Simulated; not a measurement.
# YN (Fm-3m): a series of runs

The runs below take YN through band structure, with PBEsol.

Everything below comes from runs of the program. Logs are shortened: lines on timing, memory, paths and dates and some standing lists are left out, and cuts for length are marked.

## 1. Starting point

Symmetry: Fm-3m, No. 225, cubic system. Conventional cell: a = 4.877 Å, b = 4.877 Å, c = 4.877 Å, α = 90.00°, β = 90.00°, γ = 90.00°. Y (site symmetry m-3m) has 6 N at 2.44 Å as nearest neighbours. Around N (site symmetry m-3m) lie 6 Y at 2.44 Å.

## 2. Band structure, PBEsol

Contents of input.yaml:

```yaml
crystal:
  lattice:
    - [0.0, 2.4385, 2.4385]
    - [2.4385, 0.0, 2.4385]
    - [2.4385, 2.4385, 0.0]
  atoms:
    - { symbol: "Y", position: [0.0, 0.0, 0.0] }
    - { symbol: "N", position: [0.5, 0.5, 0.5] }
kpoints:
  mp_grid: { grid: [9, 9, 9] }
  band_path:
    path:
      - [0.0, 0.0, 0.0]
      - [0.5, 0.0, 0.5]
      - [0.5, 0.25, 0.75]
      - [0.375, 0.375, 0.75]
      - [0.0, 0.0, 0.0]
      - [0.5, 0.5, 0.5]
      - [0.625, 0.25, 0.625]
      - [0.5, 0.25, 0.75]
    npoints: 8
scf:
  occupations: { method: fermi_dirac, width: 0.05 }
hamiltonian:
  xc: pbesol
  pseudopotentials: { kind: all_electron, lapw: { basis_error: 0.001 } }
output:
  forces: true
  stress: true
  eigenvalues: true
```

Potentials or basis: all-electron LAPW, scalar-relativistic.

Command:

```console
dft run input.yaml --threads 1 --pin off --max-ram 3072MiB --backend cpu --events-out ev --progress --plain --runs-dir out
```

Log:

```text
Warning: RAYON_NUM_THREADS=1 ignored (pool sized by the plan → 1); use --threads N
LAPW: plane waves up to 8.032 Å⁻¹, error target 1.0e-3 eV per atom; small_component_spin mean_spin; N in spheres of 1.128 Å, 7 of its electrons in bands, Dirac shells []; Y in spheres of 1.311 Å, 29 of its electrons in bands, Dirac shells [] (how accurate: hamiltonian.pseudopotentials.lapw.basis_error, Limitations)
Engine: dft, aarch64-unknown-linux-gnu
Pseudopotentials: kind: all_electron
Pseudopotential: Y, LAPW, valence charge 29, lapw/all_electron/scalar/gaussian/Y, Koelling and Harmon's equation, gaussian nucleus
Pseudopotential: N, LAPW, valence charge 7, lapw/all_electron/scalar/gaussian/N, Koelling and Harmon's equation, gaussian nucleus
Functional definition: PBEsol
  exchange = pbesol_x
  correlation = pbesol_c
Crystal: 2 atoms, lattice volume = 29.000 Å³
Basis set: ecut = 245.81316867426082 eV, 259 PW (Γ), exchange–correlation at level 2
Bands: 22, of which v1, the nominal top of the filled ones, is band 18 counted from 1 (17 counted from 0)
Symmetry: 48 space group operations
Space group: Fm-3m (ITA 225), of the structure as read, at distance tolerance 3.1e-5 Å
k-points: 35 of 729
Non-local potential: Y, projectors of the file, none
Non-local potential: N, projectors of the file, none
Initial density: superposition of atomic densities (chi_scale 0.1, normalization cell, long waves kept (reshape's long-wave potential 0.00 eV rms))
Initial wavefunctions: plane waves of lowest kinetic energy (no species holds an atomic orbital)
Functional: x = pbesol(κ = 0.804, μ = 0.12345679012345678), c = pbesol(β = 0.046)
iter 1 solved again at ethr=1.36e-2 eV; its pass at ethr=1.00e-1 eV (dr2=4.88e0 eV) is discarded
SCF iter   1: F=—  HF=-93556.264806 eV  |F-HF|=—  |Δ(HF+E_count)|=         —  Δρ=1.06e-1  dr2=4.88e0  ethr=1.36e-2  ⟨swp⟩=2.0  Hψ=5131  notcnv=0
preconditioner: auto → none  [insulator: Δε(μ)=2.898 eV  Ē_g=17.661 eV  σ=0.050 eV  W_gap=1.00  n_scr=14 (ndim 8)  ℏωp=25.8 eV  f_vac=0.000  D(μ)=0.00/eV (n_scr^D=0)  ε∞_Penn≈3.1]
SCF iter   2: F=—  HF=-93555.969164 eV  |F-HF|=—  |Δ(HF+E_count)|=   2.96e-1  Δρ=8.45e-2  dr2=2.88e0  ethr=1.35e-2  ⟨swp⟩=3.0  Hψ=2296  notcnv=0
iter 3 solved again at ethr=5.02e-4 eV; its pass at ethr=8.01e-3 eV (dr2=1.81e-1 eV) is discarded
SCF iter   3: F=—  HF=-93554.077996 eV  |F-HF|=—  |Δ(HF+E_count)|=    1.89e0  Δρ=2.05e-2  dr2=1.81e-1  ethr=5.02e-4  ⟨swp⟩=2.0  Hψ=3847  notcnv=0
SCF iter   4: F=—  HF=-93554.256469 eV  |F-HF|=—  |Δ(HF+E_count)|=         —  Δρ=3.86e-2  dr2=6.74e-1  ethr=5.02e-4  ⟨swp⟩=3.0  Hψ=2585  notcnv=0
the basis was enlarged: its passes take 171.1 KiB over the memory plan, 1 of 1 planned eigensolver slots
SCF iter   5: F=—  HF=-93554.055629 eV  |F-HF|=—  |Δ(HF+E_count)|=   2.01e-1  Δρ=9.89e-3  dr2=4.42e-2  ethr=5.02e-4  ⟨swp⟩=2.0  Hψ=2305  notcnv=0
SCF iter   6: F=—  HF=-93554.042089 eV  |F-HF|=—  |Δ(HF+E_count)|=   1.35e-2  Δρ=4.96e-4  dr2=1.12e-4  ethr=1.23e-4  ⟨swp⟩=2.0  Hψ=2417  notcnv=0
SCF iter   7: F=—  HF=-93554.042015 eV  |F-HF|=—  |Δ(HF+E_count)|=   7.38e-5  Δρ=1.23e-4  dr2=6.76e-6  ethr=3.11e-7  ⟨swp⟩=2.0  Hψ=2334  notcnv=0
SCF iter   8: F=—  HF=-93554.042009 eV  |F-HF|=—  |Δ(HF+E_count)|=   6.14e-6  Δρ=2.14e-5  dr2=2.06e-7  ethr=1.88e-8  ⟨swp⟩=2.0  Hψ=2334  notcnv=0
SCF iter   9: F=-93554.042009 eV  HF=-93554.042009 eV  |F-HF|=5.24e-10  |Δ(HF+E_count)|=   6.46e-8  Δρ=8.03e-7  dr2=2.54e-10  ethr=5.72e-10  ⟨swp⟩=2.0  Hψ=2337  notcnv=0
SCF 1 converged in 9 iterations: F = -93554.042009 eV  dr2 = 2.54e-10
NSCF: frozen V_eff on 57 k-points
SCF converged after 9 iterations
Free energy (F): -93554.042009 eV
Harris-Foulkes:  -93554.042009 eV  (|F-HF|=5.24e-10)
Internal energy: -93554.041442 eV  (E = F + TS)
E sigma→0 (E₀):  -93554.041726 eV
Entropy (-TS):   -0.000567 eV (-0.283 meV/atom)
Fermi energy:    13.676661 eV
--- Per-component energies (eV) ---
  E_band       = -4323.538043
  E_kinetic    = 96418.911736
  E_xc         = -3114.139514
  E_electrostatic = -186858.813664  (all electrons and nuclei)
  E_smearing   = -0.000567  (= −TS)
  E_closure    = 0.000000  (closes the sum)
  E_atoms      = -93536.772624  (free atoms, spherical and without spin; not in F)
  Σ components = -93554.042009   (vs F -93554.042009, Δ=0.00e0)
  Basis errors (estimates in eV, not in F): energy 3.1e-4 per atom: plane waves 2.8e-4 (1.6e-4 summed), levels above the bands 1.8e-46, relativity 6.6e-9, radial functions 3.1e-5, core shells 3.8e-13; eigenvalues (radial functions only) 2.9e-6; not estimated: angular momenta, meshes, grids; target (lapw.basis_error) 1.0e-3; muffin-tin radii N 1.128 Å, Y 1.311 Å
--- Forces (eV/Å), atoms counted from 1 ---
  atom   1  Y     -0.00000000    -0.00000000     0.00000000
  atom   2  N      0.00000000    -0.00000000    -0.00000000
  max |Σ_I F_I| component: 3.55e-30 eV/Å
--- Stress (GPa, compression-positive) ---
       -2.082210       0.000000       0.000000
        0.000000      -2.082210      -0.000000
        0.000000      -0.000000      -2.082210
  P = ⅓ Tr σ = -2.0822 GPa (-20.822 kbar)
--- Band table (eV; the first three rows and the last of 35) ---
  k-point 0: bands = ["-359.6317", "-346.9919", "-264.9396", "-264.9396", "-264.9396", "-129.8179", "-129.8179", "-129.8179", "-129.8090", "-129.8090", "-27.0102", "-6.6819", "-6.6819", "-6.6819", "0.7585", "13.6169", "13.6169", "13.6169", "16.7245", "16.7245", "16.7245", "17.7735"]
  k-point 1: bands = ["-359.6317", "-346.9919", "-264.9396", "-264.9396", "-264.9396", "-129.8179", "-129.8179", "-129.8179", "-129.8090", "-129.8090", "-26.9956", "-6.8418", "-6.6923", "-6.6923", "0.9787", "12.8564", "13.1992", "13.1992", "16.8154", "17.0307", "17.0307", "18.4770"]
  k-point 2: bands = ["-359.6317", "-346.9919", "-264.9396", "-264.9396", "-264.9396", "-129.8179", "-129.8179", "-129.8179", "-129.8090", "-129.8090", "-26.9584", "-7.2163", "-6.7184", "-6.7184", "1.5183", "11.4826", "12.4103", "12.4103", "17.1129", "17.8320", "17.8320", "19.8500"]
  k-point 34: bands = ["-359.6317", "-346.9919", "-264.9396", "-264.9396", "-264.9396", "-129.8179", "-129.8179", "-129.8179", "-129.8090", "-129.8090", "-26.8459", "-7.4013", "-7.2450", "-7.0556", "1.7272", "11.3271", "11.9990", "12.0954", "17.0832", "18.2534", "21.0492", "21.4703"]
```

It took 15 s on 1 thread of Arm Neoverse N1, shared host; peak memory 0.26 GiB.

Results:

```yaml
Free_energy: -93554.0420 eV
Pressure: -2.1 GPa
Band_gap_on_the_k_mesh: 0.16 eV, indirect (least direct gap 0.56 eV)
Band_gap_along_the_path: 0.10 eV, indirect (least direct gap 0.48 eV)
```

Levels at the corners of the path, in eV from the valence-band top:
```tsv
point	band 15	band 16	band 17	band 18	band 19	band 20	band 21	band 22
Γ	-12.86	0.00	0.00	0.00	3.11	3.11	3.11	4.16
X	-12.44	-1.50	-0.39	-0.39	0.10	6.92	7.32	8.01
W	-11.92	-2.18	-1.56	-1.56	3.99	3.99	7.40	8.02
K	-11.95	-2.23	-1.60	-1.33	2.41	6.28	7.11	7.81
Γ	-12.86	0.00	0.00	0.00	3.11	3.11	3.11	4.16
L	-11.04	-4.14	-2.29	-2.29	5.72	6.42	6.42	6.67
U	-11.95	-2.23	-1.60	-1.33	2.41	6.28	7.11	7.81
W	-11.92	-2.18	-1.56	-1.56	3.99	3.99	7.40	8.02
```

Expect the measured gap to be larger: semilocal functionals such as PBEsol lack the derivative discontinuity.

## 3. Band structure, PBEsol

input.yaml: that of step 2 with these lines changed.

```diff
@@ -25,3 +25,6 @@
   xc: pbesol
-  pseudopotentials: { kind: all_electron, lapw: { basis_error: 0.001 } }
+  pseudopotentials:
+    kind: all_electron
+    lapw: { basis_error: 0.001 }
+    relativity: none
 output:
```

Potentials or basis: all-electron LAPW, non-relativistic.

Command:

```console
dft run input.yaml --threads 1 --pin off --max-ram 3072MiB --backend cpu --events-out ev --progress --plain --runs-dir out
```

Run time: 15 s. Hardware: 1 thread of Arm Neoverse N1, shared host; peak memory 0.26 GiB.

Results (log left out):

```
Free energy             : -92139.7434 eV
Pressure                : -1.4 GPa
Band gap along the path : none (metal or under the smearing width)
```

Levels at the corners of the path, in eV from the Fermi level:
| point | band 16 | band 17 | band 18 | band 19 | band 20 | band 21 |
| --- | --- | --- | --- | --- | --- | --- |
| Γ | -0.01 | -0.01 | -0.01 | 2.94 | 2.94 | 2.94 |
| X | -1.42 | -0.36 | -0.36 | -0.01 | 6.64 | 7.16 |
| W | -2.16 | -1.52 | -1.52 | 3.86 | 3.86 | 7.16 |
| K | -2.17 | -1.55 | -1.35 | 2.31 | 6.12 | 6.83 |
| Γ | -0.01 | -0.01 | -0.01 | 2.94 | 2.94 | 2.94 |
| L | -4.01 | -2.34 | -2.34 | 5.58 | 6.18 | 6.18 |
| U | -2.17 | -1.55 | -1.35 | 2.31 | 6.12 | 6.83 |
| W | -2.16 | -1.52 | -1.52 | 3.86 | 3.86 | 7.16 |

Caveat: relativity is left out, which matters for the heavier elements.

## 4. Band structure, PBEsol

input.yaml: that of step 3 with these lines changed.

```diff
@@ -25,6 +25,3 @@
   xc: pbesol
-  pseudopotentials:
-    kind: all_electron
-    lapw: { basis_error: 0.001 }
-    relativity: none
+  pseudopotentials: { kind: all_electron, datasets: crystal }
 output:
```

Potentials or basis: all-electron PAW datasets made for the crystal.

Command:

```console
dft run input.yaml --threads 1 --pin off --max-ram 3072MiB --backend cpu --events-out ev --progress --plain --runs-dir out
```

Wall time 10 s (1 thread of Arm Neoverse N1, shared host); peak memory 0.36 GiB.

The run converged. Its results:

```yaml
Free_energy: -93554.0423 eV
Pressure: -2.1 GPa
Band_gap_on_the_k_mesh: 0.16 eV, indirect (least direct gap 0.56 eV)
Band_gap_along_the_path: 0.10 eV, indirect (least direct gap 0.48 eV)
```

Levels at the corners of the path, in eV from the valence-band top:
| point | band 4 | band 5 | band 6 | band 7 | band 8 | band 9 | band 10 | band 11 | band 12 |
| --- | --- | --- | --- | --- | --- | --- | --- | --- | --- |
| Γ | -20.30 | -12.86 | 0.00 | 0.00 | 0.00 | 3.11 | 3.11 | 3.11 | 4.16 |
| X | -20.64 | -12.44 | -1.50 | -0.39 | -0.39 | 0.10 | 6.92 | 7.31 | 8.01 |
| W | -20.73 | -11.92 | -2.18 | -1.56 | -1.56 | 3.99 | 3.99 | 7.40 | 8.02 |
| K | -20.55 | -11.95 | -2.23 | -1.60 | -1.33 | 2.41 | 6.28 | 7.11 | 7.81 |
| Γ | -20.30 | -12.86 | 0.00 | 0.00 | 0.00 | 3.11 | 3.11 | 3.11 | 4.16 |
| L | -20.39 | -11.04 | -4.14 | -2.29 | -2.29 | 5.72 | 6.42 | 6.42 | 6.67 |
| U | -20.55 | -11.95 | -2.23 | -1.60 | -1.33 | 2.41 | 6.28 | 7.11 | 7.81 |
| W | -20.73 | -11.92 | -2.18 | -1.56 | -1.56 | 3.99 | 3.99 | 7.40 | 8.02 |

PBEsol gaps usually lie below the measured ones, often by a third to a half.

## 5. Band structure, PBEsol

input.yaml: that of step 4 with these lines changed.

```diff
@@ -25,3 +25,6 @@
   xc: pbesol
-  pseudopotentials: { kind: all_electron, datasets: crystal }
+  pseudopotentials:
+    kind: all_electron
+    lapw: { basis_error: 0.001 }
+    dirac_shells: { "Y": ["3p", "3d"] }
 output:
```

Potentials or basis: all-electron LAPW, inner shells corrected to Dirac's equation.

Command:

```console
dft run input.yaml --threads 1 --pin off --max-ram 3072MiB --backend cpu --events-out ev --progress --plain --runs-dir out
```

Wall time 15 s (1 thread of Arm Neoverse N1, shared host); peak memory 0.26 GiB.

Results (log left out):

```yaml
Free_energy: -93563.7123 eV
Pressure: -2.1 GPa
Band_gap_on_the_k_mesh: 0.16 eV, indirect (least direct gap 0.56 eV)
Band_gap_along_the_path: 0.10 eV, indirect (least direct gap 0.48 eV)
```

Levels at the corners of the path, in eV from the valence-band top:
```tsv
point	band 14	band 15	band 16	band 17	band 18	band 19	band 20	band 21	band 22
Γ	-20.30	-12.86	0.00	0.00	0.00	3.11	3.11	3.11	4.16
X	-20.64	-12.44	-1.50	-0.38	-0.38	0.10	6.92	7.32	8.01
W	-20.73	-11.92	-2.18	-1.56	-1.56	3.99	3.99	7.40	8.02
K	-20.55	-11.95	-2.23	-1.60	-1.33	2.41	6.28	7.11	7.81
Γ	-20.30	-12.86	0.00	0.00	0.00	3.11	3.11	3.11	4.16
L	-20.38	-11.04	-4.14	-2.29	-2.29	5.72	6.42	6.42	6.67
U	-20.55	-11.95	-2.23	-1.60	-1.33	2.41	6.28	7.11	7.81
W	-20.73	-11.92	-2.18	-1.56	-1.56	3.99	3.99	7.40	8.02
```

A hybrid or GW would open this gap; PBEsol tends to underestimate it.

## 6. Overview

```tsv
potentials or basis	cutoff (eV)	basis error allowed	gap on the mesh (eV)	pressure (GPa)
all-electron LAPW, scalar-relativistic	246	0.001 eV/atom	0.16	-2.1
all-electron LAPW, non-relativistic	246	0.001 eV/atom	-	-1.4
all-electron PAW datasets made for the crystal	280	-	0.16	-2.1
all-electron LAPW, inner shells corrected to Dirac's equation	246	0.001 eV/atom	0.16	-2.1
```

Alike in all rows: task band structure; level PBEsol; no spin polarisation; cell as given; k mesh 9 × 9 × 9; smearing fermi-dirac 0.05 eV.

Caveats: relativity is left out, which matters for the heavier elements (some runs).

Compare energies only between runs with the same functional and basis.
